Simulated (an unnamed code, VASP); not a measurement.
**CdO (Monteponite): VASP and the unnamed code over several settings**

```
Cd O
1.0
     0.00000    2.34950    2.34950
     2.34950    0.00000    2.34950
     2.34950    2.34950    0.00000
Cd O
1 1
Direct
  0.00000 0.00000 0.00000
  0.50000 0.50000 0.50000
```

Single points on this cell with VASP 6.6.1 and the unnamed code. Each row is one pair of runs. Alike in all rows: spin: off; k mesh: 10 × 10 × 10; VASP's potentials, cutoff: VASP PAW PBE potentials, release 64 (Cd, O), 520 eV.

```csv
level,smearing,"unnamed code's potentials, cutoff","gap on the k mesh at the Fermi level (eV), VASP","gap on the k mesh at the Fermi level (eV), the unnamed code","pressure (GPa), VASP","pressure (GPa), the unnamed code"
PBE,"fermi-dirac, width 0.05 eV","unnamed-code PAW, 420 eV",none,none,7.6,6.1
PBE,"fermi-dirac, width 0.05 eV","SSSP precision PAW, 1361 eV",none,none,7.6,6.2
PBE,"fermi-dirac, width 0.05 eV","SPMS NC, 1034 eV",none,none,7.6,5.9
PBE,"fermi-dirac, width 0.05 eV","unnamed-code NC, 1240 eV",none,none,7.6,6.0
PBE,"fermi-dirac, width 0.05 eV","SSSP efficiency PAW, 1361 eV",none,none,7.6,6.2
PBE,"fermi-dirac, width 0.05 eV","unnamed-code PAW earlier set, 930 eV",none,none,7.6,6.1
PBE,"gaussian, width 0.1 eV","unnamed-code PAW, 420 eV",?,none,?,6.1
PBE,"gaussian, width 0.024 eV","unnamed-code PAW, 420 eV",none,none,7.6,6.1
```

Fill in what VASP gave in row 7.

gap on the k mesh at the Fermi level (eV): none; pressure (GPa): 7.6.

A gap of «none» marks a metal or a gap that the smearing closes.

Caveats: this crystal is a semiconductor, whose small gap the functional closes, so the metal is an error of the method (some rows); the pressure holds a Pulay correction of +0.5 GPa for the finite cutoff (unnamed code); the pressure holds a Pulay correction of +0.4 GPa for the finite cutoff (unnamed code).

Wall times: PBE single point in the unnamed code (8 runs), 0.77 to 5 s each on 1 to 2 threads. They ran on various AMD EPYC, Arm Neoverse and Intel Xeon processors. Each time covers all that its run computed. The hosts were shared, so the times are rough. The unnamed code was a development build.
